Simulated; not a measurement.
## KCl: the effect of functional

Crystal: KCl.

```
K Cl
1.0
     3.91449    0.00000    0.00000
     0.00000    3.91449    0.00000
     0.00000    0.00000    3.91449
K Cl
1 1
Direct
  0.00000 0.00000 0.00000
  0.50000 0.50000 0.50000
```

Measurements of this composition are mostly on another form, of space group No. 225.

The cell isn't the ideal one: volume scaled by 1.06.

Alike in all runs:

- Program: an electronic-structure code
- Task: single point
- Potentials or basis: all-electron LAPW, scalar-relativistic
- Basis error allowed: 0.001 eV/atom
- k mesh: 7 × 7 × 7
- Occupations: fermi-dirac, width 0.05 eV
- Spin: no spin polarisation

```csv
functional,cutoff,gap on the mesh (eV),pressure (GPa)
LDA,120 eV (chosen from the basis error),?,?
PBEsol,121 eV (chosen from the basis error),4.42,-2.2
r2SCAN,121 eV (chosen from the basis error),5.33,-1.9
```

Question: What does the run with functional LDA give?

Answer: gap on the mesh 4.16 eV; pressure -3.7 GPa.

Caveats: an odd mesh through Γ misses points on the zone boundary, where band edges often lie.

Wall time of the runs with 2 atoms in the input: LDA single point, 3.5 s; PBEsol single point, 3.5 s; r2SCAN single point, 5.6 s. They ran on one thread of Arm Neoverse V1. Each time covers all that its run computed. The hosts were shared with other jobs. The program was a development build.
